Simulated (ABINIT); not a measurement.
Crystal: TlBr.

```
Tl Br
1.0
     3.98000    0.00000    0.00000
     0.00000    3.98000    0.00000
     0.00000    0.00000    3.98000
Tl Br
1 1
Direct
  0.00000 0.00000 0.00000
  0.50000 0.50000 0.50000
```

Base run:

| Quantity | Value |
| --- | --- |
| Program | ABINIT 10.8.3 (patched build) |
| Functional | PBEsol |
| Potentials or basis | PseudoDojo NC SR PBEsol v0.4.1 standard |
| Cutoff | 844 eV |
| k mesh | 7 × 7 × 7 |
| Occupations | fermi-dirac, width 0.05 eV |
| Spin | no spin polarisation |

Its results: pressure -1.2 GPa.

Task: After a change of settings the same cell gave: pressure -2.8 GPa. Which change was it?
A. potentials or basis from PseudoDojo NC SR PBEsol v0.4.1 standard to JTH PAW PBE v2.0; cutoff from 844 eV to 599 eV; k mesh from 7 × 7 × 7 to 4 × 4 × 4
B. functional from PBEsol to LDA; potentials or basis from PseudoDojo NC SR PBEsol v0.4.1 standard to PseudoDojo NC SR LDA v0.4.1 standard
C. functional from PBEsol to PBE; potentials or basis from PseudoDojo NC SR PBEsol v0.4.1 standard to JTH PAW PBE v2.0; cutoff from 844 eV to 599 eV

Result: B.

Wall time of the runs with 2 atoms in the input: PBEsol single point, 19 s; PBE band structure, 65 s; PBEsol band structure, 67 s; LDA band structure, 96 s. They ran on one thread of Intel Xeon at 2.7 GHz. Launch command: `abinit run.abi > log 2>&1`. This isn't a like-for-like benchmark. The hosts were shared, so the times are rough.
